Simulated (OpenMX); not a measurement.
## GeAs under changes of volume

One of the cells (21.530 Å³/atom); the others are scaled copies at fixed shape and fractional positions:

```xyz
2
Lattice="-1.8790 1.8790 3.0491 1.8790 -1.8790 3.0491 1.8790 1.8790 -3.0491" Properties=species:S:1:pos:R:3 pbc="T T T"
As    0.0000    0.0000    2.5365
Ge    0.0000    0.0000    6.0863
```

Measurements of this composition are mostly on another form, of space group No. 12.

```yaml
Program: OpenMX 3.8.5
Functional: PBE
Potentials_or_basis: OpenMX 2013 PBE set, As7.0-s3p2d2, Ge7.0-s3p2d2, fixed grid of 42 × 42 × 36 points
k_mesh: 11 × 11 × 11
Occupations: fermi-dirac, width 0.05 eV
Spin: no spin polarisation
```

```csv
volume (Å³/atom),energy over the lowest point (meV/atom),largest force (eV/Å)
19.841,36.12,0.335
20.263,20.24,0.248
20.685,9.28,0.189
21.530,0.00,0.079
21.952,0.81,0.030
22.374,?,?
```

Task: What does the run at 22.374 Å³/atom give?

Result: Energy over the lowest point 4.71 meV/atom; largest force 0.021 eV/Å.

Worked out: A Birch-Murnaghan fit of order 3 (a polynomial in V^(-2/3)) to the other rows has its minimum at 21.64 Å³/atom with B0 = V·E''(V) = 66 GPa and B' = 4.8 at fixed shape and positions, which overstates the stiffness. It gives 4.73 meV/atom at 22.374 Å³/atom, against the run's 4.71.

Energies are extrapolated to zero smearing.

Caveats: the basis has few d functions beyond the semicore shells, which can make volumes several per cent too large; the basis of atomic orbitals isn't converged, which shifts pressures, moduli and gaps.

Timing: 6 timed runs behind this (PBE single point; inputs of 2 atoms) needed 71 to 84 s of wall time each (median 79 s), on one thread of Arm Neoverse V2. Launch command: `openmx GeAs.dat -nt 1 > GeAs.std`. The hosts were shared with other jobs.
